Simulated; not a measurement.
TiAu:

```xyz
2
Lattice="3.2540 0.0000 0.0000 0.0000 3.2540 0.0000 0.0000 0.0000 3.2540" Properties=species:S:1:pos:R:3 pbc="T T T"
Au    0.0000    0.0000    0.0000
Ti    1.6270    1.6270    1.6270
```

Measurements of this composition are mostly on another form, of space group No. 51.

A run of the program on this cell left the log below. Logs are shortened: lines on timing, memory, paths and dates and some standing lists are left out, and cuts for length are marked.

```text
GPUs: using 1 of 1 available (devices: 1).
Engine: dft, x86_64-unknown-linux-gnu
Pseudopotentials: kind: paw
Pseudopotential: Au, paw, valence charge 19, recommended cutoff 420 eV (normal), Au.paw
Pseudopotential: Ti, paw, valence charge 12, recommended cutoff 420 eV (normal), Ti.paw
Functional definition: unnamed
  parameter a_1 = 0.25
  parameter omega_1 = 0.207/angstrom
  exchange = pbe_x(mu = 0.12345679012345678) + (-a_1)*hjs_pbesol_x_sr(omega_1) + a_1*exact_x_sr(omega_1)
  correlation = pbe_c(beta = 0.046)
device memory: the entry about to start is reckoned to put 0.5 GiB on a device that reports 37.4 GiB free (of which the cap on the GPU budget leaves the run 18.0 GiB)
GPU FFT provider: cuFFT
GPU libraries: cuBLAS 13.8.2, cuFFT 12.4.0, cuSOLVER 12.3.4
Crystal: 2 atoms, lattice volume = 34.455 Å³
Basis set: ecut = 420 eV, 691 PW (Γ), exchange–correlation on 48×48×48 points (8 copies of the dense FFT grid, shifted against one another)
Bands: 20, of which v1, the nominal top of the filled ones, is band 16 counted from 1 (15 counted from 0)
Symmetry: 48 space group operations
Space group: Pm-3m (ITA 221), of the structure as read, at distance tolerance 3.3e-5 Å
k-points: 10 of 64
Non-local potential: Au, projectors of the file, l = 0: 3, l = 1: 2, l = 2: 2, l = 3: 1
Non-local potential: Ti, projectors of the file, l = 0: 3, l = 1: 2, l = 2: 3, l = 3: 1
PAW form: soft (Blöchl's): semilocal exchange-correlation on the pseudo side does not see the compensation charge
PAW frozen core: Au, regenerated for the run's functional, and the local potential with it (the file was generated under x = pbe(κ = 0.804, μ = 0.2195149727645171), c = pbe(β = 0.06672455060314922))
PAW frozen core: Ti, regenerated for the run's functional, and the local potential with it (the file was generated under x = pbe(κ = 0.804, μ = 0.2195149727645171), c = pbe(β = 0.06672455060314922))
PAW one-centre angular grid: Au, 590 points (default); XC on 64 Gauss nodes
PAW one-centre angular grid: Ti, 590 points (default); XC on 64 Gauss nodes
Initial density: superposition of atomic densities (neutral atoms: chi_scale 0, normalization atom), corrected by the library's trained network
Initial wavefunctions: pseudopotential atomic-orbital guess
[... 292 lines left out ...]
Free energy (F): -15527.803461 eV
Frozen-core exchange: fock
Harris-Foulkes:  -15527.803461 eV  (|F-HF|=0.00e0)
Internal energy: -15527.782606 eV  (E = F + TS)
E sigma→0 (E₀):  -15527.793033 eV
Entropy (-TS):   -0.020855 eV (-10.428 meV/atom)
Fermi energy:    18.271954 eV
--- Per-component energies (eV) ---
  E_band       = -451.761319
  E_kinetic    = 876.897421
  E_local      = -2583.954403  (includes V_loc(G=0)·N_el)
  E_nonlocal   = 82.242831
  E_hartree    = 1087.514698
  E_xc         = -260.794123
  E_vxc        = -316.680848  (∫ρ·V_xc dr)
  E_exx        = -109.874487  (= α·E_x^exact, valence–valence)
  E_paw        = -10585.446122  (= ΣΔE_a)
  E_vpaw       = -465.548161  (= ΣTr[D̂ρ^β])
  E_aug_tail   = 0.001483  (compensation charges beyond the density's cutoff)
  E_ewald      = -4032.621054
  E_core_change = -1.748851  (= ΣΔE_core)
  E_smearing   = -0.020855  (= −TS)
  E_closure    = -0.000000  (closes the sum)
  Σ components = -15527.803461   (vs F -15527.803461, Δ=-3.64e-12)
--- Forces (eV/Å), atoms counted from 1 ---
  atom   1  Au    -0.00000000    -0.00000000     0.00000000
  atom   2  Ti    -0.00000000     0.00000000    -0.00000000
  max |Σ_I F_I| component: 5.51e-25 eV/Å
--- Stress (GPa, compression-positive) ---
       -0.007745       0.000000       0.000000
        0.000000      -0.007745      -0.000000
       -0.000000      -0.000000      -0.007745
  P = ⅓ Tr σ = -0.0077 GPa (-0.077 kbar)
--- Band table (eV; the first three rows and the last of 10) ---
  k-point 0: bands = ["-92.9594", "-44.1606", "-43.0454", "-43.0454", "-43.0454", "-18.7673", "-18.7673", "-18.7673", "7.8977", "10.3713", "10.3713", "12.6613", "12.6613", "12.6613", "18.6429", "18.6429", "20.7306", "20.7306", "20.7306", "25.4914"]
  k-point 1: bands = ["-92.9593", "-44.1620", "-43.0539", "-43.0439", "-43.0439", "-18.8617", "-18.7638", "-18.7638", "9.0523", "10.6821", "11.1029", "12.4251", "12.4251", "12.8318", "18.0432", "18.2909", "19.4160", "19.4160", "20.4159", "22.2734"]
  k-point 2: bands = ["-92.9589", "-44.1636", "-43.0608", "-43.0422", "-43.0422", "-18.9528", "-18.7613", "-18.7613", "10.3295", "11.0375", "12.2021", "12.2021", "13.0133", "13.3735", "15.0342", "17.4228", "18.5828", "18.5828", "20.0930", "21.6000"]
  k-point 9: bands = ["-92.9577", "-44.1179", "-43.0759", "-43.0759", "-43.0759", "-18.8984", "-18.8984", "-18.8984", "11.0719", "11.0719", "11.0719", "13.7258", "13.7258", "15.5724", "15.5724", "15.5724", "21.2427", "21.2427", "21.2577", "26.7119"]
--- Relaxed structure (4 steps of the walk, 3 accepted, 1 SCFs on fresh bases) ---
  F+E_penalty+E_count = -15527.80346073 eV   max|allowed force component| = 2.930e-25 eV/Å   (the final SCF, on the basis selected at the relaxed cell)
  cell:  # Å, volume = 33.1091 Å³
    - [3.2110656647635816, 6.098778157226247e-34, 1.4444474582904269e-34]
    - [5.777789833161707e-34, 3.2110656647635816, 0.0]
    - [1.4444474582904269e-34, 0.0, 3.2110656647635816]
  atoms:
    - { symbol: Au, position: [1.6077179676744465e-44, 1.148369976910319e-45, -1.7225549653654787e-45] }
    - { symbol: Ti, position: [0.49999999999999994, 0.49999999999999994, 0.49999999999999994] }
```

Question: Write the input and the command behind it.

Answer: Relaxation of cell and atoms with HSEsol, no spin polarisation. The files as run (others can give the same):

input
```
crystal:
  lattice:
    - [3.254, 0.0, 0.0]
    - [0.0, 3.254, 0.0]
    - [0.0, 0.0, 3.254]
  atoms:
    - { symbol: Au, position: [0.0, 0.0, 0.0] }
    - { symbol: Ti, position: [0.5, 0.5, 0.5] }
hamiltonian:
  xc:
    exchange: hjs_pbesol
    correlation: pbesol
    exx: { coeff: 0.25, omega: 0.207 }
  pseudopotentials: { kind: paw }
kpoints:
  mp_grid: { grid: [4, 4, 4] }
scf:
  occupations: { method: fermi_dirac, width: 0.05 }
output:
  forces: true
  stress: true
  eigenvalues: true
  write_density: true
  write_potential: true
  elf: true
  volumetric_format: npy
relax:
  f_tol: 0.01
  max_steps: 40
  cell: { stress_tol: 0.05 }
```

Caveat: the k mesh is coarse (spacing up to 0.48 Å⁻¹), so the values aren't converged, least of all with exact exchange; the plane-wave basis is chosen anew once the cell has moved, so the energies of steps on either side of that aren't comparable; the PAW data sets come from PBE, with cores solved anew for the run's functional, which leaves a small shift of forces and pressure.

Run time: a run of the HSEsol cell relaxation behind this (2 atoms in its input) took 39 s of wall time on 2 threads of Arm Neoverse V1. Command: `dft run input.yaml --threads 2 --pin off --max-ram 5632MiB --backend cpu --events-out ev --progress --plain --runs-dir out`. The host was shared, and the program was a development build.
